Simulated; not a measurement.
Runs of the program on InP. It takes space group P6_3mc (No. 186, hexagonal). The conventional cell has a = 4.168 Å, b = 4.168 Å, c = 6.840 Å, α = 90.00°, β = 90.00°, γ = 120.00°. In (site symmetry 3m) has 4 P at 2.55 to 2.56 Å as nearest neighbours. P (site symmetry 3m) is surrounded by 4 In at 2.55 to 2.56 Å. Measurements of this composition are mostly on another form, of space group No. 216.

```tsv
task	level	spin	cell	k mesh	cutoff (eV)	smearing	points for each segment of the path	gap on the mesh (eV)	pressure (GPa)
band structure	r2SCAN	SOC, no magnetisation	as given	7 × 7 × 4	500	fermi-dirac 0.05 eV	14	(a)	0.0
phonons	PBEsol	off	as given	6 × 6 × 4	420	fixed	-	0.56	-
Born charges	LDA	off	as given	7 × 7 × 4	420	fixed	-	0.42	-
relaxation of cell and atoms	BLYP	off	relaxed	7 × 7 × 4	420	fermi-dirac 0.05 eV	-	-	0.0
```

Alike in all rows: potentials or basis built-in PAW.

Task: Estimate the missing entries.

Result: (a) 1.08.

Caveats: the PAW data sets come from PBE, with cores solved anew for the run's functional, which leaves a small shift of forces and pressure; spin-orbit coupling is left out, which moves the levels of the heavy elements (some runs); odd divisions of the mesh miss points on the zone boundary, where band edges often lie, so the gap on the mesh can be too wide (some runs); the plane-wave basis is chosen anew once the cell has moved, so the energies of steps on either side of that aren't comparable (some runs).

A k mesh can miss the band edges, and rows without SOC leave out spin-orbit coupling on In.

Runs at the PBE level aren't shown here.

Timing: 4 timed runs behind this took 12 s to 2.9 min of wall time each, on 2 threads of Arm Neoverse V1. For example: BLYP cell relaxation (4 atoms), 12 s; PBEsol phonon run, 2.3 min; r2SCAN band structure with spin-orbit coupling (4 atoms), 2.9 min. The times give a sense of scale, and aren't a controlled comparison. The hosts were shared with other jobs. The program was a development build.
